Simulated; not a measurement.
# Trial inputs on InSb

All trials start from this input:

```yaml
crystal:
  lattice:
    - [-2.926539, 3.079436, 1.580396]
    - [2.926539, -3.079436, 1.580396]
    - [2.926539, 3.079436, -1.580396]
  atoms:
    - { symbol: In, position: [0.597661, 0.097661, 0.5] }
    - { symbol: Sb, position: [0.151513, 0.151513, 0.0] }
basis:
  ecutwfc: 420
kpoints:
  mp_grid: { grid: [6, 6, 6] }
hamiltonian:
  xc: pbe
scf:
  occupations: { method: gaussian, width: 0.1 }
output:
  forces: true
  stress: true
  eigenvalues: true
```

Command:

```bash
dft run input.yaml --threads 1 --pin off --max-ram 1331MiB --backend cpu --events-out ev --progress --plain --runs-dir out
```

The run converges in 6 SCF iterations on 46 irreducible k-points: pressure -0.35 GPa, largest force 0.027 eV/Å, no gap.

These settings were drawn at random to show what each does; none of the numbers is a converged property of the crystal. Each trial's input is given as a difference from the reference's; energies are extrapolated to zero smearing where there is one, and pressure is positive in compression.

Trial 1:

```diff
 hamiltonian:
+  dispersion: d3bjatm
```

The run converges in 6 SCF iterations on 46 irreducible k-points: pressure -2.39 GPa, largest force 0.028 eV/Å, no gap.

Trial 2:

```diff
 kpoints:
-  mp_grid: { grid: [6, 6, 6] }
+  mp_grid: { grid: [1, 7, 2] }
 scf:
+  max_iter: 80
+  convergence: { dr2_threshold: "1e-11 eV" }
```

The run converges in 11 SCF iterations on 8 irreducible k-points: energy 880 meV per atom above the reference, pressure 6.72 GPa, largest force 0.100 eV/Å, no gap. It warns that the mesh lowers the symmetry.

Trial 3:

```diff
 basis:
-  ecutwfc: 420
+  precision: f64
 kpoints:
-  mp_grid: { grid: [6, 6, 6] }
+  mp_grid: { grid: [2, 2, 2] }
+  band_path: { path: [[0, 0, 0], [0.5, 0, 0], [0.5, 0.5, 0.5]], npoints: 8 }
 hamiltonian:
-  xc: pbe
+  xc: r2scan
```

The run converges in 9 SCF iterations on 5 irreducible k-points: at 500 eV, the cutoff that these potentials take when none is typed, pressure 0.80 GPa, largest force 0.132 eV/Å, no gap.

Wall times with 2 atoms in the input: PBE single point (2 runs), 5.4 to 12 s each; PBE+D3(BJ)+ATM single point, 12 s; r2SCAN single point, 17 s. They ran on one thread (processor not recorded). The times give a sense of scale, and aren't a controlled comparison. The program was a development build.
